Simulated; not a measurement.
These are results of an electronic-structure code, DFT PBE, scalar-relativistic, plane waves, PAW, not measurements. Cutoff 420 eV, Γ-centred meshes of about 0.25 Å⁻¹ or finer for metals and 0.3 Å⁻¹ for insulators (2π included), Gaussian smearing. No spin polarisation. Cell and atoms relax within the symmetry of the start, first on a coarse mesh.

One candidate of a structure search for YbSi2Os2 was built on the sites of a database cell of BaP2Ru2 (I4/mmm), with a guessed size:

```
CELL_PARAMETERS angstrom
-1.87799 1.87799 5.72657
1.87799 -1.87799 5.72657
1.87799 1.87799 -5.72657
ATOMIC_POSITIONS crystal
Yb 0.00000 0.00000 0.00000
Si 0.75000 0.25000 0.50000
Si 0.25000 0.75000 0.50000
Os 0.65823 0.65823 0.00000
Os 0.34177 0.34177 0.00000
```

Question: What does it relax into?

Answer: It goes from I4/mmm at 16.2 Å³/atom to I4/mmm at 17.3 Å³/atom. Conventional cell: a = 4.151 Å, c = 10.058 Å. Yb is surrounded by 8 Os at 3.18 Å and 8 Si at 3.26 Å; Si has 4 Os at 2.45 Å, 4 Si at 2.93 Å and 4 Yb at 3.26 Å; Os is surrounded by 1 Os at 2.44 Å, 4 Si at 2.45 Å and 4 Yb at 3.18 Å.

Space group I4/mmm (No. 139). a = 4.151 Å, b = 4.151 Å, c = 10.058 Å, α = 90.00°, β = 90.00°, γ = 90.00°
```tsv
atom	site	symmetry	x	y	z
Yb	2a	4/mmm	0.0000	0.0000	0.0000
Si	4d	-4m2	0.0000	0.5000	0.2500
Os	4e	4mm	0.5000	0.5000	0.1213
```

Question: How far does this end lie above the lowest YbSi2Os2 cell of the search, and what is that cell?

Answer: It lies 226 meV/atom above the lowest cell, into which a cell as deposited in COD also relaxes. Space group I4/mmm (No. 139), tetragonal, a = 4.156 Å, c = 9.770 Å. Around Yb lie 8 Si at 3.19 Å, 8 Os at 3.21 Å and 2 Si at 3.64 Å; Si is surrounded by 4 Os at 2.40 Å, 1 Si at 2.49 Å, 4 Yb at 3.19 Å and 1 Yb at 3.64 Å; Os has 4 Si at 2.40 Å, 4 Os at 2.94 Å and 4 Yb at 3.21 Å. Counting Si atoms around Os and Yb (those within 1.25 times the shortest such distance or 1.15 times the sum of covalent radii, 1.27 where that leaves under three; a plus sign parts nearer from farther groups), the guess's end has Yb 8, Os 4 and the lowest cell has Yb 8+2, Os 4. The lowest cell holds Si–Si pairs (shortest 2.49 Å); in the guess's end the shortest Si–Si distance is 2.93 Å. The lowest cell has 16.9 Å³/atom and no gap on its mesh; the guess's end has none either.

Spin–orbit coupling, which can matter for Os, is left out. The 4f shell of Yb is treated without a Hubbard U. Trial moments fell under 0.15 μB along the way in I4/mmm; another start might hold them. The guess's end is held by its symmetry and can be a saddle point. Forms with larger cells weren't tried and may lie lower. Some types were kept out of the candidates beforehand, so the set may lack a known form.

Wall times with 5 atoms in the input, where recorded: PBE single point, 20 s; PBE cell relaxation (5 runs), 32 to 62 s each. They ran on one thread of Intel Xeon 6975P-C (Granite Rapids). Launch command: `dft run input.yaml --threads 1 --pin off --max-ram 2560MiB --backend cpu --events-out ev --progress --plain --runs-dir out`. Each time covers all that its run computed. The hosts were shared, and the program was a development build.
